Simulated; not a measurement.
# Structures of MgCd: which is lowest?

Plane-wave DFT with scalar-relativistic PAW potentials, cutoff 420 eV, Γ-centred meshes chosen by cell and gap, Gaussian smearing with energies taken to zero width. Every cell was relaxed (cell and atoms) in a run of its own, within the symmetry of its start. Functional: PBEsol.

Relaxed structures (starts from databases or built by putting these elements on another compound's sites):
A. P-6m2, 2 atoms in the computed cell, a = 3.190 Å, c = 4.776 Å; sites (symmetry × multiplicity) Mg -6m2 × 1, Cd -6m2 × 1; start: built
B. Pm-3m, 2 atoms in the computed cell, a = 3.452 Å; sites (symmetry × multiplicity) Mg m-3m × 1, Cd m-3m × 1; start: database

Rank them by energy. Could pressure change the order?

```csv
structure,group,E − E(lowest) (meV/atom),V (Å³/atom),gap on mesh (eV)
B,Pm-3m,0.0,20.57,0.00
A,P-6m2,29.5,21.05,0.00
```

B is lowest, 29 meV/atom under A. The lowest is also the densest of these, so pressure wouldn't bring one of the others in at first order. Other structures may lie lower than all of these, and vibrations aren't counted.

Time and hardware: of two timed runs behind this (PBEsol cell relaxation; inputs of 2 atoms), the shorter needed 4.9 s of wall time and the longer 15 s, on 1 to 2 threads (processor not recorded). The program was a development build.
